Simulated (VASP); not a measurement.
# KF: GW0, energies updated in G on PBEsol, bands on a path

KF, Fm-3m (no. 225), 2 atoms in the cell. PBEsol, GW bands on a path; PAW potentials K_sv_GW, F_GW (PBE set).

GW scheme: evGW0; Iterations: 3; Orbital cutoff (eV): 600; Response cutoff (eV): 160; Empty bands, in units of the plane waves under the response cutoff: 1; Frequency points: 96.

## Input

INCAR.step1:
```
PREC     = Accurate       # precision mode
ENCUT    = 600            # plane-wave cutoff, eV
ISMEAR   = 0              # smearing method
SIGMA    = 0.05           # smearing width, eV
LASPH    = True           # aspherical terms in the spheres
LREAL    = False          # projectors in reciprocal space
GGA      = PS             # functional
ALGO     = Normal         # electronic algorithm
EDIFF    = 1E-8           # SCF threshold, eV
NELM     = 150            # most SCF steps
LWAVE    = True           # write WAVECAR
LCHARG   = False          # write CHGCAR
KPAR     = 4             
```

INCAR.step2, as INCAR.step1 but for:
```
- ALGO = Normal
- NELM = 150
+ ALGO = Exact
+ NELM = 1
+ ISTART = 1
+ NBANDS = 184
+ LOPTICS = True
```

INCAR.step3, as INCAR.step2 but for:
```
- ALGO = Exact
- NELM = 1
- EDIFF = 1E-8
- LWAVE = True
- LOPTICS = True
+ ALGO = EVGW0
+ NBANDSGW = 16
+ ENCUTGW = 160
+ NOMEGA = 96
+ PRECFOCK = Fast
+ LWAVE = False
+ NELMGW = 3
+ OMEGAMAX = 20
```

KPOINTS:
```
k-points
0
Gamma
  6 6 6
```

KPOINTS_OPT:
```
path GXWKGLUWLK,UX
12
line-mode
reciprocal
 0.0000000000  0.0000000000  0.0000000000  G
 0.5000000000  0.0000000000  0.5000000000  X

 0.5000000000  0.0000000000  0.5000000000  X
 0.5000000000  0.2500000000  0.7500000000  W

 0.5000000000  0.2500000000  0.7500000000  W
 0.3750000000  0.3750000000  0.7500000000  K

 0.3750000000  0.3750000000  0.7500000000  K
 0.0000000000  0.0000000000  0.0000000000  G

 0.0000000000  0.0000000000  0.0000000000  G
 0.5000000000  0.5000000000  0.5000000000  L

 0.5000000000  0.5000000000  0.5000000000  L
 0.6250000000  0.2500000000  0.6250000000  U

 0.6250000000  0.2500000000  0.6250000000  U
 0.5000000000  0.2500000000  0.7500000000  W

 0.5000000000  0.2500000000  0.7500000000  W
 0.5000000000  0.5000000000  0.5000000000  L

 0.5000000000  0.5000000000  0.5000000000  L
 0.3750000000  0.3750000000  0.7500000000  K

 0.6250000000  0.2500000000  0.6250000000  U
 0.5000000000  0.0000000000  0.5000000000  X
```

POSCAR:
```
KF
1.0
    0.0000000000      2.6718500000      2.6718500000
    2.6718500000      0.0000000000      2.6718500000
    2.6718500000      2.6718500000      0.0000000000
K F
1 1
Direct
    0.0000000000      0.0000000000      0.0000000000
    0.5000000000      0.5000000000      0.5000000000
```

Commands (each step's output is kept before the next begins):
```
cat potpaw_PBE.64/K_sv_GW/POTCAR potpaw_PBE.64/F_GW/POTCAR > POTCAR
cp INCAR.step1 INCAR
mpirun -np 4 vasp_std > vasp.out
rm KPOINTS_OPT
cp INCAR.step2 INCAR
mpirun -np 4 vasp_std > vasp.out
cp INCAR.step3 INCAR
mpirun -np 4 vasp_std > vasp.out
```

## Result

- Quasiparticle gap on the path (eV): 10.41
- Starting gap on the path (eV): 6.04
- Direct quasiparticle gap on the path (eV): 10.41
- Direct starting gap on the path (eV): 6.04
- Correction of the gap between the band edges on the mesh (eV): 4.37
- Shift of the valence top (eV): -3.06
- Shift of the conduction bottom (eV): 1.31

Band edges at the points of the path that lie on the mesh, from the valence top (eV):

| point | highest filled, start | highest filled, quasiparticle | lowest empty, start | lowest empty, quasiparticle |
|---|---|---|---|---|
| G | 0.00 | 0.00 | 6.04 | 10.41 |
| X | -0.06 | -0.07 | 8.11 | 13.16 |
| L | -0.36 | -0.41 | 8.98 | 14.11 |

The bands on the path are those of PBEsol moved by quasiparticle shifts. At path points that lie on the mesh the shifts are the computed ones, and between them they are interpolated.

Limits: the gap still moves in the last iteration.

VASP 6.6.1 took 1018 s on 4 cores (Intel Xeon Platinum 8375C @ 2.90GHz (Ice Lake)), a shared host.
